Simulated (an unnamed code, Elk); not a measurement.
Do two all-electron codes agree on K?

```yaml
crystal:
  lattice:
    - [-2.69756, 2.69756, 2.69756]
    - [2.69756, -2.69756, 2.69756]
    - [2.69756, 2.69756, -2.69756]
  atoms:
    - { symbol: K, position: [0.00000, 0.00000, 0.00000] }
```

The conventional cell has a = 5.395 Å, b = 5.395 Å, c = 5.395 Å, α = 90.00°, β = 90.00°, γ = 90.00°.

The cell is the one relaxed in the Materials Project (mp-58), not relaxed further here; entries there can be hypothetical.

Levels of theory: DFT, PBE, all-electron LAPW, scalar-relativistic (unnamed code); DFT, PBE, all-electron APW+lo, Dirac cores, scalar-relativistic bands (Elk 11.2.3 with local patches).

For LAPW: a Γ-centred 10×10×10 k mesh, Fermi–Dirac smearing of 0.05 eV, basis error target 0.5 meV/atom, no spin polarisation. Elk uses a Γ-centred 9×9×9 k mesh, Fermi–Dirac smearing of 0.0816 eV, R·Kmax = 8 on the mean sphere radius, lmax = 10; local orbitals for empty d or f shells were added to the species files.

Levels are in eV from the Fermi level of each run, named by the unnamed code's filling and matched by band index.

```tsv
quantity	unnamed code	Elk	difference
third level below zero at Γ (0.000, 0.000, 0.000)	-15.624	-15.637	-0.013
highest filled level at Γ (0.000, 0.000, 0.000)	-2.064	-2.076	-0.012
lowest empty level at Γ (0.000, 0.000, 0.000)	4.218	4.206	-0.012
third level below zero at P (0.250, 0.250, 0.250)	-15.650	-15.664	-0.014
lowest empty level at P (0.250, 0.250, 0.250)	1.446	1.434	-0.012
third level below zero at N (0.000, 0.000, 0.500)	-15.677	-15.691	-0.014
highest filled level at N (0.000, 0.000, 0.500)	-15.624	-15.637	-0.013
lowest empty level at N (0.000, 0.000, 0.500)	0.447	0.434	-0.013
third empty level at N (0.000, 0.000, 0.500)	3.138	3.126	-0.012
```

**Question.** How closely do the listed levels (all under 8 eV) agree, and where least?

**Answer.** On average within 13 meV; the largest difference is 14 meV, for the third level below zero at P (0.250, 0.250, 0.250). Mesh, smearing or basis can differ between the runs, so the differences give a measure of numerical error and don't rank the programs.

Wall times: unnamed code, 2.4 s on one thread of Arm Neoverse V1. The hosts were shared with other jobs. The unnamed code was a development build.
